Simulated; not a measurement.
The system is MoN2.

```xyz
6
Lattice="5.3647 -1.8690 0.0000 5.3647 1.8690 0.0000 -1.5858 0.0000 3.8732" Properties=species:S:1:pos:R:3 pbc="T T T"
Mo    6.1302    0.0000    1.1923
Mo    3.0134    0.0000    2.6809
N     4.9368    0.0000    3.2725
N     4.2068    0.0000    0.6007
N     8.0594    0.0000    2.1556
N     1.0842    0.0000    1.7177
```

The cell comes from a database or a generator and needn't be the stable form of this composition.

| Property | Result |
| --- | --- |
| Program | unnamed code |
| Task | relaxation of cell and atoms |
| Functional | RPBE |
| Potentials or basis | built-in PAW |
| Cutoff | 420 eV (not typed: the program's choice for these potentials) |
| k mesh | 8 × 8 × 7 |
| Occupations | fermi-dirac, width 0.05 eV |
| Spin | no spin polarisation |

At the start: volume 12.95 Å³/atom.

**Question.** Where does the relaxation end?

**Answer.** It ends after 13 steps and the volume is 13.18 Å³/atom (+1.8 %); space group C2/m (No. 12, to 0.05 Å).

The path:
```
step  energy change (eV)  largest force (eV/Å)  volume (Å³)
   1              0.0000                0.3753        77.67
   2             -0.0213                0.2464        78.57
   3             -0.0394                0.1636        79.42
   4             -0.0441                0.1209        79.55
   5             -0.0456                0.1109        79.36
   6             -0.0468                0.0405        79.35
   7             -0.0476                0.0283        79.23
   8             -0.0485                0.0060        79.02
   9             -0.0485                0.0025        79.00
  10             -0.0527                0.0027        79.00
  11             -0.0525                0.0098        79.07
  12             -0.0526                0.0015        79.05
  13             -0.0528                0.0015        79.05
```

Final structure:
```
CELL_PARAMETERS angstrom
5.35291 -1.88643 0.02894
5.35291 1.88643 0.02894
-1.56138 0.00000 3.90579
ATOMIC_POSITIONS crystal
Mo 0.61896 0.61896 0.29776
Mo 0.38104 0.38104 0.70224
N 0.58147 0.58147 0.83833
N 0.41853 0.41853 0.16167
N 0.82873 0.82873 0.59540
N 0.17127 0.17127 0.40460
```

Caveat: the plane-wave basis is chosen anew once the cell has moved, so the energies of steps on either side of that aren't comparable; the pressure holds a Pulay correction of +0.4 GPa for the finite cutoff; the PAW data sets come from PBE, with cores solved anew for the run's functional, which leaves a small shift of forces and pressure.

Run time: the RPBE cell relaxation behind this (6 atoms in its input) took 46 s of wall time on 2 threads of AMD EPYC 9R45 (Zen 5), with a peak memory of 0.57 GiB. The command was `dft run input.yaml --threads 2 --pin off --max-ram 5632MiB --backend cpu --events-out ev --progress --plain --runs-dir out`. The host was shared, and the program was a development build.
